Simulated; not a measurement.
**Zr5Sc2O13: gradients and densities at the nuclei**

Aim: the electric field gradients, contact densities and, where there is spin, contact fields at the nuclei of Zr5Sc2O13, and how far they depend on positions and on the level of theory. The cell is a computed entry of the Materials Project. Planned: a single point, then r2SCAN.

Program: an electronic-structure code. Level of theory: DFT, PBE, plane-wave PAW, default files, scalar-relativistic, as far as a step names no other. These are calculated values, not measurements.

1 further run of the same task is left out (it didn't finish).

## (1) The structure to begin with

It takes space group R3 (No. 146, trigonal). Conventional cell: a = 9.680 Å, b = 9.680 Å, c = 17.586 Å, α = 90.00°, β = 90.00°, γ = 120.00°. Around Zr (site symmetry 3) lie 6 O at 2.11 to 2.15 Å. Zr (site symmetry 1) has 7 O at 2.11 to 2.26 Å as nearest neighbours. Around Zr (site symmetry 1) lie 7 O at 2.09 to 2.27 Å. Zr (site symmetry 1) has 7 O at 2.11 to 2.24 Å as nearest neighbours. Around Sc (site symmetry 1) lie 7 O at 2.08 to 2.29 Å. Sc (site symmetry 3) is surrounded by 8 O at 2.19 to 2.52 Å. O (site symmetry 1) has 2 Zr at 2.18 to 2.21 Å and 2 Sc at 2.19 to 2.28 Å as nearest neighbours. O (site symmetry 1) is surrounded by 3 Zr at 2.11 to 2.22 Å and 1 Sc at 2.22 Å. Only part of the 16 independent sites is listed.

Coordinates:

```cif
data_structure
_symmetry_space_group_name_H-M 'P 1'
_symmetry_Int_Tables_number 1
_cell_length_a 8.0993
_cell_length_b 8.0993
_cell_length_c 8.0993
_cell_angle_alpha 73.394
_cell_angle_beta 73.394
_cell_angle_gamma 73.394
_cell_volume 475.70
loop_
_atom_site_label
_atom_site_type_symbol
_atom_site_fract_x
_atom_site_fract_y
_atom_site_fract_z
_atom_site_occupancy
Zr1 Zr 0.00441 0.00441 0.00441 1
Zr2 Zr 0.13495 0.54755 0.28600 1
Zr3 Zr 0.28600 0.13495 0.54755 1
Zr4 Zr 0.09797 0.78920 0.60235 1
Zr5 Zr 0.54755 0.28600 0.13495 1
Zr6 Zr 0.60235 0.09797 0.78920 1
Zr7 Zr 0.44956 0.71053 0.86706 1
Zr8 Zr 0.78920 0.60235 0.09797 1
Zr9 Zr 0.71053 0.86706 0.44956 1
Zr10 Zr 0.86706 0.44956 0.71053 1
Sc1 Sc 0.21131 0.39491 0.90448 1
Sc2 Sc 0.39491 0.90448 0.21131 1
Sc3 Sc 0.50028 0.50028 0.50028 1
Sc4 Sc 0.90448 0.21131 0.39491 1
O1 O 0.02194 0.40216 0.17330 1
O2 O 0.04704 0.33375 0.50773 1
O3 O 0.17330 0.02194 0.40216 1
O4 O 0.04758 0.25791 0.86863 1
O5 O 0.40216 0.17330 0.02194 1
O6 O 0.33375 0.50773 0.04704 1
O7 O 0.25791 0.86863 0.04758 1
O8 O 0.35675 0.35675 0.35675 1
O9 O 0.28221 0.68316 0.38717 1
O10 O 0.50773 0.04704 0.33375 1
O11 O 0.12785 0.95246 0.74618 1
O12 O 0.38717 0.28221 0.68316 1
O13 O 0.31443 0.61794 0.71655 1
O14 O 0.68316 0.38717 0.28221 1
O15 O 0.61794 0.71655 0.31443 1
O16 O 0.86863 0.04758 0.25791 1
O17 O 0.48859 0.95303 0.66762 1
O18 O 0.71655 0.31443 0.61794 1
O19 O 0.64354 0.64354 0.64354 1
O20 O 0.74618 0.12785 0.95246 1
O21 O 0.66762 0.48859 0.95303 1
O22 O 0.60386 0.82618 0.97187 1
O23 O 0.95246 0.74618 0.12785 1
O24 O 0.82618 0.97187 0.60386 1
O25 O 0.95303 0.66762 0.48859 1
O26 O 0.97187 0.60386 0.82618 1
```

## (2) Gradients at the starting positions

input.yaml reads:

```yaml
crystal:
  lattice:
    - [4.839989073, 2.7943689942, 5.8621153613]
    - [-4.839989073, 2.7943689942, 5.8621153613]
    - [0.0, -5.5887379883, 5.8621153613]
  atoms:
    - { symbol: Zr, position: [0.004407, 0.004407, 0.004407] }
    - { symbol: Zr, position: [0.134949, 0.547546, 0.286004] }
    - { symbol: Zr, position: [0.286004, 0.134949, 0.547546] }
    - { symbol: Zr, position: [0.097972, 0.789196, 0.602351] }
    - { symbol: Zr, position: [0.547546, 0.286004, 0.134949] }
    - { symbol: Zr, position: [0.602351, 0.097972, 0.789196] }
    - { symbol: Zr, position: [0.449564, 0.710532, 0.867062] }
    - { symbol: Zr, position: [0.789196, 0.602351, 0.097972] }
    - { symbol: Zr, position: [0.710532, 0.867062, 0.449564] }
    - { symbol: Zr, position: [0.867062, 0.449564, 0.710532] }
    - { symbol: Sc, position: [0.211312, 0.394906, 0.904482] }
    - { symbol: Sc, position: [0.394906, 0.904482, 0.211312] }
    - { symbol: Sc, position: [0.500275, 0.500275, 0.500275] }
    - { symbol: Sc, position: [0.904482, 0.211312, 0.394906] }
    - { symbol: O, position: [0.021942, 0.40216, 0.173303] }
    - { symbol: O, position: [0.047035, 0.333749, 0.507731] }
    - { symbol: O, position: [0.173303, 0.021942, 0.40216] }
    - { symbol: O, position: [0.04758, 0.257911, 0.868631] }
    - { symbol: O, position: [0.40216, 0.173303, 0.021942] }
    - { symbol: O, position: [0.333749, 0.507731, 0.047035] }
    - { symbol: O, position: [0.257911, 0.868631, 0.04758] }
    - { symbol: O, position: [0.35675, 0.35675, 0.35675] }
    - { symbol: O, position: [0.282212, 0.683156, 0.387166] }
    - { symbol: O, position: [0.507731, 0.047035, 0.333749] }
    - { symbol: O, position: [0.127854, 0.952464, 0.746184] }
    - { symbol: O, position: [0.387166, 0.282212, 0.683156] }
    - { symbol: O, position: [0.314427, 0.61794, 0.716551] }
    - { symbol: O, position: [0.683156, 0.387166, 0.282212] }
    - { symbol: O, position: [0.61794, 0.716551, 0.314427] }
    - { symbol: O, position: [0.868631, 0.04758, 0.257911] }
    - { symbol: O, position: [0.488592, 0.953035, 0.667623] }
    - { symbol: O, position: [0.716551, 0.314427, 0.61794] }
    - { symbol: O, position: [0.643541, 0.643541, 0.643541] }
    - { symbol: O, position: [0.746184, 0.127854, 0.952464] }
    - { symbol: O, position: [0.667623, 0.488592, 0.953035] }
    - { symbol: O, position: [0.603855, 0.826178, 0.971869] }
    - { symbol: O, position: [0.952464, 0.746184, 0.127854] }
    - { symbol: O, position: [0.826178, 0.971869, 0.603855] }
    - { symbol: O, position: [0.953035, 0.667623, 0.488592] }
    - { symbol: O, position: [0.971869, 0.603855, 0.826178] }
kpoints:
  mp_grid: { grid: [3, 3, 3] }
scf:
  occupations: { method: fermi_dirac, width: 0.02 }
hamiltonian:
  xc: pbe
  pseudopotentials: { kind: paw }
output:
  forces: true
  stress: true
  populations: true
  efg:
    quadrupole_moments_barn: { Zr: -0.176, Sc: -0.22, O: -0.02558 }
    contact_densities: true
```

Started as:

```console
$ dft run input.yaml --threads 1 --pin off --max-ram 2560MiB --backend cpu --events-out ev --progress --plain --runs-dir out
```

Log:

```text
Warning: RAYON_NUM_THREADS=1 ignored (pool sized by the plan → 1); use --threads N
Zr: output.efg is read without spin–orbit coupling, which moves field gradients at and beside such atoms by some per cent and up to a factor of two; PAW files take it under magnetization.noncollinear and magnetization.spin_orbit
Engine: dft, x86_64-unknown-linux-gnu
Pseudopotentials: kind: paw
Pseudopotential: Zr, paw, valence charge 12, recommended cutoff 420 eV (normal), Zr.paw
Pseudopotential: Sc, paw, valence charge 11, recommended cutoff 420 eV (normal), Sc.paw
Pseudopotential: O, paw, valence charge 6, recommended cutoff 420 eV (normal), O.paw
Functional definition: PBE
  parameter kappa = 0.804
  parameter beta = 0.06672455060314922
  exchange = pbe_x(kappa = kappa, mu = beta*pi^2/3)
  correlation = pbe_c(beta = beta)
Crystal: 40 atoms, lattice volume = 475.701 Å³
Basis set: ecut = 420 eV, 9307 PW (Γ), exchange–correlation on 120×120×120 points (8 copies of the dense FFT grid, shifted against one another)
Bands: 200, of which v1, the nominal top of the filled ones, is band 160 counted from 1 (159 counted from 0)
Symmetry: 3 space group operations
Space group: R3 (ITA 146), of the structure as read, at distance tolerance 7.8e-5 Å
k-points: 6 of 27 (time reversal used)
Non-local potential: Zr, projectors of the file, l = 0: 3, l = 1: 2, l = 2: 2, l = 3: 2
Non-local potential: Sc, projectors of the file, l = 0: 3, l = 1: 2, l = 2: 3, l = 3: 1
Non-local potential: O, projectors of the file, l = 0: 2, l = 1: 2, l = 2: 1
PAW form: soft (Blöchl's): semilocal exchange-correlation on the pseudo side does not see the compensation charge
PAW one-centre angular grid: Zr, 590 points (default); XC on 64 Gauss nodes
PAW one-centre angular grid: Sc, 590 points (default); XC on 64 Gauss nodes
PAW one-centre angular grid: O, 110 points (default); XC on 64 Gauss nodes
Initial density: superposition of atomic densities (neutral atoms: chi_scale 0, normalization atom), corrected by the library's trained network
Initial wavefunctions: pseudopotential atomic-orbital guess
Functional: x = pbe(κ = 0.804, μ = 0.2195149727645171), c = pbe(β = 0.06672455060314922)
SCF iter   1: F=—  HF=-65206.941215 eV  |F-HF|=—  |Δ(HF+E_count)|=         —  Δρ=3.46e-3  dr2=4.64e-2  ethr=1.77e-3  ⟨swp⟩=4.2  Hψ=4286  notcnv=0  defer=82
preconditioner: auto → Resta (q_TF=auto, 2.554 Å⁻¹)  ε∞=4.1  [insulator: Δε(μ)=3.804 eV  Ē_g=16.568 eV  σ=0.020 eV  W_gap=1.00  n_scr=136 (ndim 8)  ℏωp=29.1 eV  f_vac=0.023  D(μ)=0.00/eV (n_scr^D=0)  ε∞_Penn≈4.1]
SCF iter   2: F=—  HF=-65206.935908 eV  |F-HF|=—  |Δ(HF+E_count)|=   5.31e-3  Δρ=1.81e-3  dr2=6.77e-3  ethr=1.45e-5  ⟨swp⟩=2.0  Hψ=2370  notcnv=0  defer=210
SCF iter   3: F=—  HF=-65206.937220 eV  |F-HF|=—  |Δ(HF+E_count)|=   1.31e-3  Δρ=8.39e-4  dr2=1.97e-3  ethr=2.12e-6  ⟨swp⟩=2.0  Hψ=1536  notcnv=0  defer=210
SCF iter   4: F=—  HF=-65206.938256 eV  |F-HF|=—  |Δ(HF+E_count)|=   1.04e-3  Δρ=1.51e-4  dr2=8.22e-5  ethr=6.16e-7  ⟨swp⟩=2.0  Hψ=1465  notcnv=0  defer=210
SCF iter   5: F=—  HF=-65206.939390 eV  |F-HF|=—  |Δ(HF+E_count)|=   1.13e-3  Δρ=6.20e-5  dr2=1.55e-5  ethr=2.57e-8  ⟨swp⟩=2.0  Hψ=1582  notcnv=0  defer=210
SCF iter   6: F=—  HF=-65206.939394 eV  |F-HF|=—  |Δ(HF+E_count)|=   4.05e-6  Δρ=3.72e-5  dr2=5.55e-6  ethr=4.84e-9  ⟨swp⟩=2.0  Hψ=1613  notcnv=0  defer=210
SCF iter   7: F=—  HF=-65206.939394 eV  |F-HF|=—  |Δ(HF+E_count)|=   1.81e-7  Δρ=7.37e-6  dr2=2.47e-7  ethr=1.73e-9  ⟨swp⟩=2.0  Hψ=1577  notcnv=0  defer=210
SCF iter   8: F=-65206.939394 eV  HF=-65206.939394 eV  |F-HF|=1.95e-8  |Δ(HF+E_count)|=   3.18e-7  Δρ=3.80e-6  dr2=6.39e-8  ethr=3.13e-11  ⟨swp⟩=12.2  Hψ=5219  notcnv=0
SCF 1 converged in 8 iterations: F = -65206.939394 eV  dr2 = 6.39e-8
SCF converged after 8 iterations
Free energy (F): -65206.939394 eV
Harris-Foulkes:  -65206.939394 eV  (|F-HF|=1.95e-8)
Internal energy: -65206.939394 eV  (E = F + TS)
E sigma→0 (E₀):  -65206.939394 eV
Fermi energy:    11.852126 eV
--- Per-component energies (eV) ---
[... 14 lines left out ...]
--- Forces (eV/Å), atoms counted from 1 ---
  atom   1  Zr     0.00000000    -0.00000000    -0.03381625
  atom   2  Zr     0.12635714     0.02350546    -0.02620269
  atom   3  Zr    -0.08353490     0.09767576    -0.02620269
  atom   4  Zr     0.01353001     0.02746023     0.04255953
  atom   5  Zr    -0.04282224    -0.12118123    -0.02620269
  atom   6  Zr    -0.03054626    -0.00201278     0.04255953
  atom   7  Zr     0.04470242     0.07944358    -0.02854470
  atom   8  Zr     0.01701625    -0.02544745     0.04255953
  atom   9  Zr     0.04644895    -0.07843522    -0.02854470
  atom  10  Zr    -0.09115137    -0.00100836    -0.02854470
  atom  11  Sc    -0.00849511     0.00799751     0.03010460
  atom  12  Sc     0.01117360     0.00335822     0.03010460
  atom  13  Sc     0.00000000     0.00000000     0.03412209
  atom  14  Sc    -0.00267850    -0.01135573     0.03010460
  atom  15  O     -0.13571533     0.00922481     0.15444617
  atom  16  O     -0.05898240    -0.05425910     0.14208970
  atom  17  O      0.05986875    -0.12214533     0.15444617
  atom  18  O     -0.03615541    -0.20194732    -0.15180897
  atom  19  O      0.07584658     0.11292052     0.15444617
  atom  20  O     -0.01749856     0.07820981     0.14208970
  atom  21  O     -0.15681381     0.13228516    -0.15180897
  atom  22  O      0.00000000    -0.00000000    -0.18586811
  atom  23  O     -0.09054457    -0.08436972    -0.02740241
  atom  24  O      0.07648096    -0.02395071     0.14208970
  atom  25  O     -0.10373139     0.03248993    -0.03974452
  atom  26  O      0.11833860    -0.03622904    -0.02740241
  atom  27  O     -0.14436884     0.05010054     0.03005215
  atom  28  O     -0.02779403     0.12059875    -0.02740241
  atom  29  O      0.11557276     0.09997681     0.03005215
  atom  30  O      0.19296921     0.06966216    -0.15180897
  atom  31  O     -0.07301470     0.04616588     0.01993226
  atom  32  O      0.02879608    -0.15007736     0.03005215
  atom  33  O      0.00000000     0.00000000     0.14570881
  atom  34  O      0.02372859    -0.10607899    -0.03974452
  atom  35  O     -0.00347348    -0.08631553     0.01993226
  atom  36  O      0.07199316     0.01162752    -0.13218851
  atom  37  O      0.08000280     0.07358905    -0.03974452
  atom  38  O     -0.02592685    -0.06816166    -0.13218851
  atom  39  O      0.07648818     0.04014964     0.01993226
  atom  40  O     -0.04606631     0.05653414    -0.13218851
  max |Σ_I F_I| component: 2.43e-5 eV/Å
--- Stress (GPa, compression-positive) ---
       -3.993077      -0.000000      -0.000000
        0.000000      -3.993077       0.000000
       -0.000000       0.000000      -3.884932
  P = ⅓ Tr σ = -3.9570 GPa (-39.570 kbar)
--- PAW observables at the nuclei: V_zz in 10²¹ V/m², potentials from the cell's mean, atoms counted from 1 ---
  atom   1  Zr V_zz =   +13.945975   η = 0.0000   by run symmetry: allowed   C_q = -59.3493 MHz
            electrostatic potential = -5924.621731 V   contact ρ = 490528.934340 e/Å³
  atom   2  Zr V_zz =   +10.562543   η = 0.3796   by run symmetry: allowed   C_q = -44.9506 MHz
            electrostatic potential = -5924.162623 V   contact ρ = 490526.421860 e/Å³
  atom   3  Zr V_zz =   +10.562543   η = 0.3796   by run symmetry: allowed   C_q = -44.9506 MHz
            electrostatic potential = -5924.162623 V   contact ρ = 490526.421859 e/Å³
  atom   4  Zr V_zz =    -4.235063   η = 0.2378   by run symmetry: allowed   C_q = +18.0230 MHz
            electrostatic potential = -5924.393462 V   contact ρ = 490526.681029 e/Å³
  atom   5  Zr V_zz =   +10.562543   η = 0.3796   by run symmetry: allowed   C_q = -44.9506 MHz
            electrostatic potential = -5924.162623 V   contact ρ = 490526.421861 e/Å³
  atom   6  Zr V_zz =    -4.235063   η = 0.2378   by run symmetry: allowed   C_q = +18.0230 MHz
            electrostatic potential = -5924.393462 V   contact ρ = 490526.681027 e/Å³
  atom   7  Zr V_zz =   +11.377524   η = 0.4026   by run symmetry: allowed   C_q = -48.4189 MHz
            electrostatic potential = -5924.158765 V   contact ρ = 490526.346488 e/Å³
  atom   8  Zr V_zz =    -4.235063   η = 0.2378   by run symmetry: allowed   C_q = +18.0230 MHz
            electrostatic potential = -5924.393462 V   contact ρ = 490526.681030 e/Å³
  atom   9  Zr V_zz =   +11.377524   η = 0.4026   by run symmetry: allowed   C_q = -48.4189 MHz
            electrostatic potential = -5924.158765 V   contact ρ = 490526.346488 e/Å³
  atom  10  Zr V_zz =   +11.377524   η = 0.4026   by run symmetry: allowed   C_q = -48.4189 MHz
            electrostatic potential = -5924.158765 V   contact ρ = 490526.346489 e/Å³
  atom  11  Sc V_zz =    -2.474431   η = 0.1152   by run symmetry: allowed   C_q = +13.1629 MHz
            electrostatic potential = -2371.653209 V   contact ρ = 48557.656455 e/Å³
  atom  12  Sc V_zz =    -2.474431   η = 0.1152   by run symmetry: allowed   C_q = +13.1629 MHz
            electrostatic potential = -2371.653209 V   contact ρ = 48557.656455 e/Å³
  atom  13  Sc V_zz =    +4.525041   η = 0.0000   by run symmetry: allowed   C_q = -24.0713 MHz
            electrostatic potential = -2371.402273 V   contact ρ = 48557.333924 e/Å³
  atom  14  Sc V_zz =    -2.474431   η = 0.1152   by run symmetry: allowed   C_q = +13.1629 MHz
            electrostatic potential = -2371.653209 V   contact ρ = 48557.656455 e/Å³
  atom  15  O  V_zz =    +1.487155   η = 0.7254   by run symmetry: allowed   C_q = -0.9198 MHz
            electrostatic potential = -626.913358 V   contact ρ = 2156.891656 e/Å³
  atom  16  O  V_zz =    +1.315392   η = 0.3594   by run symmetry: allowed   C_q = -0.8136 MHz
            electrostatic potential = -626.587824 V   contact ρ = 2156.595603 e/Å³
  atom  17  O  V_zz =    +1.487155   η = 0.7254   by run symmetry: allowed   C_q = -0.9198 MHz
            electrostatic potential = -626.913358 V   contact ρ = 2156.891656 e/Å³
  atom  18  O  V_zz =    +1.424595   η = 0.5327   by run symmetry: allowed   C_q = -0.8811 MHz
            electrostatic potential = -627.167388 V   contact ρ = 2157.031555 e/Å³
  atom  19  O  V_zz =    +1.487155   η = 0.7254   by run symmetry: allowed   C_q = -0.9198 MHz
            electrostatic potential = -626.913358 V   contact ρ = 2156.891656 e/Å³
  atom  20  O  V_zz =    +1.315392   η = 0.3594   by run symmetry: allowed   C_q = -0.8136 MHz
            electrostatic potential = -626.587824 V   contact ρ = 2156.595603 e/Å³
  atom  21  O  V_zz =    +1.424595   η = 0.5327   by run symmetry: allowed   C_q = -0.8811 MHz
            electrostatic potential = -627.167388 V   contact ρ = 2157.031555 e/Å³
  atom  22  O  V_zz =    +1.220884   η = 0.0000   by run symmetry: allowed   C_q = -0.7551 MHz
            electrostatic potential = -626.984670 V   contact ρ = 2156.974083 e/Å³
  atom  23  O  V_zz =    -1.395170   η = 0.4748   by run symmetry: allowed   C_q = +0.8629 MHz
            electrostatic potential = -627.005236 V   contact ρ = 2156.853501 e/Å³
  atom  24  O  V_zz =    +1.315392   η = 0.3594   by run symmetry: allowed   C_q = -0.8136 MHz
            electrostatic potential = -626.587824 V   contact ρ = 2156.595603 e/Å³
  atom  25  O  V_zz =    -1.814321   η = 0.8159   by run symmetry: allowed   C_q = +1.1222 MHz
            electrostatic potential = -627.052030 V   contact ρ = 2156.958226 e/Å³
  atom  26  O  V_zz =    -1.395170   η = 0.4748   by run symmetry: allowed   C_q = +0.8629 MHz
            electrostatic potential = -627.005236 V   contact ρ = 2156.853501 e/Å³
  atom  27  O  V_zz =    -1.629422   η = 0.2398   by run symmetry: allowed   C_q = +1.0078 MHz
            electrostatic potential = -626.990381 V   contact ρ = 2156.787430 e/Å³
  atom  28  O  V_zz =    -1.395170   η = 0.4748   by run symmetry: allowed   C_q = +0.8629 MHz
            electrostatic potential = -627.005236 V   contact ρ = 2156.853501 e/Å³
  atom  29  O  V_zz =    -1.629422   η = 0.2398   by run symmetry: allowed   C_q = +1.0078 MHz
            electrostatic potential = -626.990381 V   contact ρ = 2156.787430 e/Å³
  atom  30  O  V_zz =    +1.424595   η = 0.5327   by run symmetry: allowed   C_q = -0.8811 MHz
            electrostatic potential = -627.167388 V   contact ρ = 2157.031555 e/Å³
  atom  31  O  V_zz =    -1.445156   η = 0.8669   by run symmetry: allowed   C_q = +0.8939 MHz
            electrostatic potential = -626.447654 V   contact ρ = 2156.541615 e/Å³
  atom  32  O  V_zz =    -1.629422   η = 0.2398   by run symmetry: allowed   C_q = +1.0078 MHz
            electrostatic potential = -626.990381 V   contact ρ = 2156.787430 e/Å³
  atom  33  O  V_zz =    +1.104259   η = 0.0000   by run symmetry: allowed   C_q = -0.6830 MHz
            electrostatic potential = -627.032594 V   contact ρ = 2156.938379 e/Å³
  atom  34  O  V_zz =    -1.814321   η = 0.8159   by run symmetry: allowed   C_q = +1.1222 MHz
            electrostatic potential = -627.052030 V   contact ρ = 2156.958226 e/Å³
  atom  35  O  V_zz =    -1.445156   η = 0.8669   by run symmetry: allowed   C_q = +0.8939 MHz
            electrostatic potential = -626.447654 V   contact ρ = 2156.541615 e/Å³
  atom  36  O  V_zz =    +1.779089   η = 0.2195   by run symmetry: allowed   C_q = -1.1004 MHz
            electrostatic potential = -626.818360 V   contact ρ = 2156.794584 e/Å³
  atom  37  O  V_zz =    -1.814321   η = 0.8159   by run symmetry: allowed   C_q = +1.1222 MHz
            electrostatic potential = -627.052030 V   contact ρ = 2156.958226 e/Å³
  atom  38  O  V_zz =    +1.779089   η = 0.2195   by run symmetry: allowed   C_q = -1.1004 MHz
            electrostatic potential = -626.818360 V   contact ρ = 2156.794584 e/Å³
  atom  39  O  V_zz =    -1.445156   η = 0.8669   by run symmetry: allowed   C_q = +0.8939 MHz
            electrostatic potential = -626.447654 V   contact ρ = 2156.541615 e/Å³
  atom  40  O  V_zz =    +1.779089   η = 0.2195   by run symmetry: allowed   C_q = -1.1004 MHz
            electrostatic potential = -626.818360 V   contact ρ = 2156.794584 e/Å³
--- Band table (eV; the first three rows and the last of 6) ---
[... 4 lines left out ...]
--- Löwdin populations: 40 sites ---
  site symbol       q [e]
[... 40 lines left out ...]
  spilling = 0.004039 (of n_electrons = 320.000000)
```

It took 62 s on 1 thread of Intel Xeon 6975P-C (Granite Rapids), shared host; peak memory 1.2 GiB.

The run ends with gap on the mesh 3.76 eV, largest force 0.255 eV/Å, pressure -4.0 GPa.

The printed gradients, by site: the first 14 of 16.

| site | atoms | first shell | V_zz (10²¹ V/m²) | η | C_Q (MHz) |
| --- | --- | --- | --- | --- | --- |
| Zr1 | 1 | 6 O at 2.11–2.15 Å | 13.95 | 0.00 | -59.3 (⁹¹Zr) |
| Zr2 | 2, 3, 5 | 7 O at 2.11–2.26 Å | 10.56 | 0.38 | -45.0 (⁹¹Zr) |
| Zr4 | 4, 6, 8 | 7 O at 2.09–2.27 Å | -4.24 | 0.24 | 18.0 (⁹¹Zr) |
| Zr7 | 7, 9, 10 | 7 O at 2.11–2.24 Å | 11.38 | 0.40 | -48.4 (⁹¹Zr) |
| Sc11 | 11, 12, 14 | 7 O at 2.08–2.29 Å | -2.47 | 0.12 | 13.2 (⁴⁵Sc) |
| Sc13 | 13 | 8 O at 2.19–2.52 Å | 4.53 | 0.00 | -24.1 (⁴⁵Sc) |
| O15 | 15, 17, 19 | 2 Zr at 2.18–2.21 Å, 2 Sc at 2.19–2.28 Å | 1.49 | 0.73 | -0.920 (¹⁷O) |
| O16 | 16, 20, 24 | 3 Zr at 2.11–2.22 Å, 1 Sc at 2.22 Å | 1.32 | 0.36 | -0.814 (¹⁷O) |
| O18 | 18, 21, 30 | 1 Sc at 2.08 Å, 2 Zr at 2.11–2.20 Å; also 1 Zr at 3.00 Å | 1.42 | 0.53 | -0.881 (¹⁷O) |
| O22 | 22 | 3 Zr at 2.11 Å, 1 Sc at 2.52 Å | 1.22 | 0.00 | -0.755 (¹⁷O) |
| O23 | 23, 26, 28 | 2 Zr at 2.15–2.26 Å, 2 Sc at 2.19 Å | -1.40 | 0.47 | 0.863 (¹⁷O) |
| O25 | 25, 34, 37 | 3 Zr at 2.09–2.23 Å; also 1 Zr at 3.01 Å | -1.81 | 0.82 | 1.12 (¹⁷O) |
| O27 | 27, 29, 32 | 2 Zr at 2.16–2.24 Å, 2 Sc at 2.20–2.21 Å | -1.63 | 0.24 | 1.01 (¹⁷O) |
| O31 | 31, 35, 39 | 4 Zr at 2.13–2.24 Å | -1.45 | 0.87 | 0.894 (¹⁷O) |

V_zz is the principal component of the electric field gradient with the largest magnitude, η = (V_xx − V_yy)/V_zz and C_Q = eQV_zz/h. Quadrupole moments are those of Pyykkö's year-2017 table.

Direction of the V_zz axis (Cartesian unit vector):

```
site  atom      x      y      z
 Zr1     1   0.00   0.00   1.00
 Zr2     2  -0.24   0.81   0.54
 Zr4     4  -0.45  -0.28   0.85
 Zr7     7   0.81  -0.23   0.54
Sc11    11   0.04   0.33   0.94
Sc13    13   0.00   0.00   1.00
 O15    15   0.66   0.62  -0.43
 O16    16  -0.58   0.81  -0.04
 O18    18   0.73  -0.52   0.44
 O22    22   0.00   0.00   1.00
```

[end of part 1 of 2]
